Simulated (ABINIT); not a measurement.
# BiO (R3m) in ABINIT: reference runs, part 2 of 2

ABINIT 10.8.3 (patched build). Earlier steps stand in the parts before.

## Step 3: Single point, PBEsol

run.abi reads:

```
# Pseudopotentials
pp_dirpath "./"
pseudos "Bi.upf, O.upf"

# Structure
acell 7.3387894634 7.3387894634 7.3387894634
rprim
     0.5149705604     0.2973183917     0.8039944626
    -0.5149705604     0.2973183917     0.8039944626
     0.0000000000    -0.5946367834     0.8039944626
ntypat 2
znucl 83 8
natom 2
typat 1 2
xred
     0.0072720000     0.0072720000     0.0072720000
     0.2677280000     0.2677280000     0.2677280000

# Plane-wave basis
ecut 42.0

# k points
kptopt 1
ngkpt 8 8 8
nshiftk 1
shiftk 0.0 0.0 0.0

# Exchange and correlation
ixc -116133

# Bands and occupations
nband 15
occopt 3
tsmear 0.05 eV

# SCF cycle
nstep 100
tolvrs 1.0e-10

# Output
iomode 3
prtwf 0
prteig 0
prtebands 0
enunit 1
prtden 1
prtvha 1
prtvclmb 1
prtpot 1
prtelf 1
```

Potentials or basis: PseudoDojo NC SR PBEsol v0.4.1 standard.

Launch:

```
$ abinit run.abi > log 2>&1
```

run.abo:

```text
.Version 10.8.3 of ABINIT
 Symmetries : space group R3 m (#160); Bravais hR (rhombohedral)
================================================================================
 Values of the parameters that define the memory need of the present run
     intxc =       0    ionmov =       0      iscf =       7    lmnmax =       6
     lnmax =       6     mgfft =      45  mpssoang =       3    mqgrid =    3001
     natom =       2  nloc_mem =       1    nspden =       1   nspinor =       1
    nsppol =       1      nsym =       6    n1xccc =    2501    ntypat =       2
    occopt =       3   xclevel =       2
       mpw =        3812          nfft =       91125          nkpt =          65
================================================================================
================================================================================

--------------------------------------------------------------------------------
------------- Echo of variables that govern the present computation ------------
--------------------------------------------------------------------------------
 -outvars: echo values of preprocessed input variables --------
            acell      7.3387894634E+00  7.3387894634E+00  7.3387894634E+00 Bohr
              amu      2.08980370E+02  1.59994000E+01
             ecut      4.20000000E+01 Hartree
           enunit           1
                       outvar_i_n : Printing only first  50 k-points.
              ixc     -116133
                       outvar_i_n : Printing only first  50 k-points.
         kptrlatt        8    0    0      0    8    0      0    0    8
          kptrlen      5.87103157E+01
            natom           2
            nband          15
            ngfft          45      45      45
             nkpt          65
            nstep         100
             nsym           6
           ntypat           2
                       prtocc : prtvol=0, do not print more k-points.
           occopt           3
        prtebands           0
           prteig           0
           prtelf           1
           prtpot           1
         prtvclmb           1
           prtvha           1
            prtwf           0
            rprim      5.1497056040E-01  2.9731839170E-01  8.0399446260E-01
                      -5.1497056040E-01  2.9731839170E-01  8.0399446260E-01
                       0.0000000000E+00 -5.9463678340E-01  8.0399446260E-01
          spgroup         160
           tolvrs      1.00000000E-10
[... 134 lines left out ...]
    1      -0.004034921874     -0.004034921874     -0.004034921874
    2       0.004035729994      0.004035729994      0.004035729994

 cartesian coordinates (angstrom) at end:
    1     -0.00000000000000    -0.00000000000000     0.06811672260402
    2     -0.00000000000000     0.00000000000000     2.50780444297721

 cartesian forces (hartree/bohr) at end:
    1      0.00000000000000     0.00000000000000     0.00068391343013
    2     -0.00000000000000    -0.00000000000000    -0.00068391343013
 frms,max,avg= 3.9485760E-04 6.8391343E-04   0.000E+00  0.000E+00 -6.848E-08 h/b

 cartesian forces (eV/Angstrom) at end:
    1      0.00000000000000     0.00000000000000     0.03516824257590
    2     -0.00000000000000    -0.00000000000000    -0.03516824257590
 frms,max,avg= 2.0304394E-02 3.5168243E-02   0.000E+00  0.000E+00 -3.521E-06 e/A
 length scales=  7.338789463400  7.338789463400  7.338789463400 bohr
              =  3.883520137012  3.883520137012  3.883520137012 angstroms
 Fermi (or HOMO) energy (eV) =   5.35989   Average Vxc (eV)= -10.23713
 Eigenvalues (   eV  ) for nkpt=  65  k points:
 kpt#   1, nband= 15, wtk=  0.00195, kpt=  0.0000  0.0000  0.0000 (reduced coord)
 -18.38829  -18.38829  -18.37393  -18.34759  -18.34759  -14.19292   -4.98112    0.98973
   0.98973    1.25233    7.41897    7.41897    7.72310   10.63020   15.35134
 prteigrs : prtvol=0 or 1, do not print more k-points.

--- !EnergyTerms
iteration_state     : {dtset: 1, }
comment             : Components of total free energy in Hartree
kinetic             :  4.99742298343907E+01
hartree             :  2.18666221994750E+01
xc                  : -2.55231706930902E+01
Ewald energy        : -6.37006774529121E+01
psp_core            :  3.53413568962553E+00
local_psp           : -6.67788737631608E+01
non_local_psp       : -1.77414451238533E+01
internal            : -9.83691793095253E+01
'-kT*entropy'       : -3.96456392180619E-04
total_energy        : -9.83695757659175E+01
total_energy_eV     : -2.67677252101967E+03
band_energy         : -7.85362148962246E+00
...

 Cartesian components of stress tensor (hartree/bohr^3)
  sigma(1 1)=  8.95381671E-05  sigma(3 2)=  0.00000000E+00
  sigma(2 2)=  8.95381648E-05  sigma(3 1)=  0.00000000E+00
  sigma(3 3)=  8.66762604E-05  sigma(2 1)=  0.00000000E+00

-Cartesian components of stress tensor (GPa)         [Pressure= -2.6062E+00 GPa]
- sigma(1 1)=  2.63430383E+00  sigma(3 2)=  0.00000000E+00
- sigma(2 2)=  2.63430376E+00  sigma(3 1)=  0.00000000E+00
- sigma(3 3)=  2.55010362E+00  sigma(2 1)=  0.00000000E+00

== END DATASET(S) ==============================================================
================================================================================

 -outvars: echo values of variables after computation  --------
            acell      7.3387894634E+00  7.3387894634E+00  7.3387894634E+00 Bohr
           etotal     -9.8369575766E+01
            fcart      5.5793575885E-21  1.4090795655E-20  6.8391343013E-04
                      -5.5793575885E-21 -1.4090795655E-20 -6.8391343013E-04
            rprim      5.1497056040E-01  2.9731839170E-01  8.0399446260E-01
                      -5.1497056040E-01  2.9731839170E-01  8.0399446260E-01
                       0.0000000000E+00 -5.9463678340E-01  8.0399446260E-01
           strten      8.9538167138E-05  8.9538164814E-05  8.6676260384E-05
                       0.0000000000E+00  0.0000000000E+00  0.0000000000E+00
           xangst     -2.4954431741E-18 -6.1386096271E-19  6.8116722604E-02
                      -5.2114156868E-17  1.0816879723E-17  2.5078044430E+00
             xred      7.2720000000E-03  7.2720000000E-03  7.2720000000E-03
                       2.6772800000E-01  2.6772800000E-01  2.6772800000E-01
 Calculation completed.
```

Results:

| Property | Result |
| --- | --- |
| Free energy | -2676.7725 eV |
| Pressure | -2.6 GPa |
| Largest force | 0.035 eV/Å |
| Band gap on the k mesh | none (metal or under the smearing width) |
| Valence electrons inside the program's atomic spheres | Bi 10.68; O 5.98 |

Forces in eV/Å, atoms in the order of the input:
```
Bi   0.000  0.000  0.035
O    0.000  0.000 -0.035
```

Caveat: spin-orbit coupling is left out, which moves the levels of the heavy elements; an odd number of electrons without spin polarisation forces a metal; a magnetic or distorted state may lie lower.

## Step 4: Equation of state, PBEsol

Changes to run.abi since step 3:

```diff
@@ -1 +1,12 @@
+# Datasets: one volume each
+ndtset 7
+getwfk -1
+scalecart1 3*0.9795861087
+scalecart2 3*0.9864848297
+scalecart3 3*0.9932883884
+scalecart4 3*1.0000000000
+scalecart5 3*1.0066227096
+scalecart6 3*1.0131594038
+scalecart7 3*1.0196128224
+
 # Pseudopotentials
@@ -5,3 +16,3 @@
 # Structure
-acell 7.3387894634 7.3387894634 7.3387894634
+acell 3.8835201396 3.8835201396 3.8835201396 Angstrom
 rprim
@@ -33,3 +44,3 @@
 occopt 3
-tsmear 0.05 eV
+tsmear 0.00183747
 
@@ -41,10 +52,5 @@
 iomode 3
-prtwf 0
+prtwf 1
+prtden 0
 prteig 0
 prtebands 0
-enunit 1
-prtden 1
-prtvha 1
-prtvclmb 1
-prtpot 1
-prtelf 1
```

Potentials or basis: PseudoDojo NC SR PBEsol v0.4.1 standard.

Launch:

```
$ abinit run.abi > log 2>&1
```

run.abo:

```text
.Version 10.8.3 of ABINIT
 DATASET    1 : space group R3 m (#160); Bravais hR (rhombohedral)
================================================================================
 Values of the parameters that define the memory need for DATASET  1.
     intxc =       0    ionmov =       0      iscf =       7    lmnmax =       6
     lnmax =       6     mgfft =      45  mpssoang =       3    mqgrid =    3001
     natom =       2  nloc_mem =       1    nspden =       1   nspinor =       1
    nsppol =       1      nsym =       6    n1xccc =    2501    ntypat =       2
    occopt =       3   xclevel =       2
       mpw =        3589          nfft =       91125          nkpt =          65
================================================================================
================================================================================
[... 61 lines left out ...]
 DATASET    7 : space group R3 m (#160); Bravais hR (rhombohedral)
================================================================================
 Values of the parameters that define the memory need for DATASET  7.
     intxc =       0    ionmov =       0      iscf =       7    lmnmax =       6
     lnmax =       6     mgfft =      45  mpssoang =       3    mqgrid =    3001
     natom =       2  nloc_mem =       1    nspden =       1   nspinor =       1
    nsppol =       1      nsym =       6    n1xccc =    2501    ntypat =       2
    occopt =       3   xclevel =       2
       mpw =        4040          nfft =       91125          nkpt =          65
================================================================================
================================================================================

[... 1176 lines left out ...]
           etotal2    -9.8369955685E+01
           etotal3    -9.8369933790E+01
           etotal4    -9.8369575767E+01
           etotal5    -9.8368917588E+01
           etotal6    -9.8367991585E+01
           etotal7    -9.8366826551E+01
            fcart1     3.4683387328E-21 -3.4688091003E-21  1.2731292056E-04
                      -3.4683387328E-21  3.4688091003E-21 -1.2731292056E-04
            fcart2    -2.4616299854E-20  1.1613745821E-21  3.2798060252E-04
                       2.4616299854E-20 -1.1613745821E-21 -3.2798060252E-04
            fcart3     1.9846241643E-20  3.2607550285E-20  5.1325351312E-04
                      -1.9846241643E-20 -3.2607550285E-20 -5.1325351312E-04
            fcart4     7.8929136709E-20  4.6262505089E-20  6.8391406493E-04
                      -7.8929136709E-20 -4.6262505089E-20 -6.8391406493E-04
            fcart5    -7.5004941351E-20 -1.7921978107E-20  8.4069220556E-04
                       7.5004941351E-20  1.7921978107E-20 -8.4069220556E-04
[... 38 lines left out ...]
                       0.0000000000E+00  0.0000000000E+00  0.0000000000E+00
           xangst1     7.9258805829E-19  6.7692134204E-19  6.6726195278E-02
                      -2.3909654560E-17  1.9600230141E-17  2.4566103973E+00
           xangst2    -5.5103077132E-19  5.0601936471E-19  6.7196113543E-02
                      -1.3764416826E-16 -5.2195993797E-17  2.4739110405E+00
           xangst3     5.5108290862E-19 -1.9591464511E-18  6.7659549664E-02
                      -1.4458546461E-17  6.3190593519E-18  2.4909730352E+00
           xangst4     4.9530837098E-19  1.5055129034E-18  6.8116722649E-02
                      -2.7690778339E-17  1.4580968418E-17  2.5078044446E+00
           xangst5    -6.9517854708E-19 -7.9432343070E-19  6.8567839922E-02
                       2.6143139002E-18  1.4614195007E-16  2.5244129052E+00
           xangst6    -2.5591786309E-18  3.4137431954E-18  6.9013098108E-02
                       5.8683230967E-17 -4.0569802052E-17  2.5408056560E+00
           xangst7     2.3636778057E-18  1.4791085845E-19  6.9452683833E-02
                      -6.8237186182E-19 -4.8169973823E-17  2.5569895678E+00
             xred      7.2720000000E-03  7.2720000000E-03  7.2720000000E-03
                       2.6772800000E-01  2.6772800000E-01  2.6772800000E-01
 Calculation completed.
```

What came out:

```
Equilibrium volume                        : 20.95 Å³/atom
Bulk modulus at fixed shape and positions : 87 GPa
Pressure derivative of the bulk modulus   : 4.5
```

Energy against volume, from the lowest point:
```
volume (Å³/atom)  energy (meV/atom)
          20.332               4.82
          20.765               0.00
          21.197               0.30
          21.630               5.17
          22.063              14.12
          22.495              26.72
          22.928              42.57
```

Caveat: pressures at fixed basis lie under the slope of the energies; the cell was scaled at fixed shape and fractional positions, which overstates the stiffness of a crystal with free parameters, most of all of layers and chains; spin-orbit coupling is left out, which moves the levels of the heavy elements.

## Step 5: Summary

| task | cell | gap on the mesh (eV) | pressure (GPa) | largest force (eV/Å) |
| --- | --- | --- | --- | --- |
| single point | atoms moved at random, drawn with an rms of 0.05 Å | none | -2.6 | 0.04 |
| single point | as given | none | -2.6 | 0.04 |
| equation of state | as given | - | - | - |

Alike in all rows: level PBEsol; potentials or basis PseudoDojo NC SR PBEsol v0.4.1 standard; no spin polarisation; k mesh 8 × 8 × 8; cutoff (eV) 1143; smearing fermi-dirac 0.05 eV.

Caveats: spin-orbit coupling is left out, which moves the levels of the heavy elements; an odd number of electrons without spin polarisation forces a metal (some runs); a magnetic or distorted state may lie lower (some runs); pressures at fixed basis lie under the slope of the energies (some runs); the cell was scaled at fixed shape and fractional positions, which overstates the stiffness of a crystal with free parameters, most of all of layers and chains (some runs).

Total energies depend on the potentials used, so only differences within one code and one set of settings carry meaning.
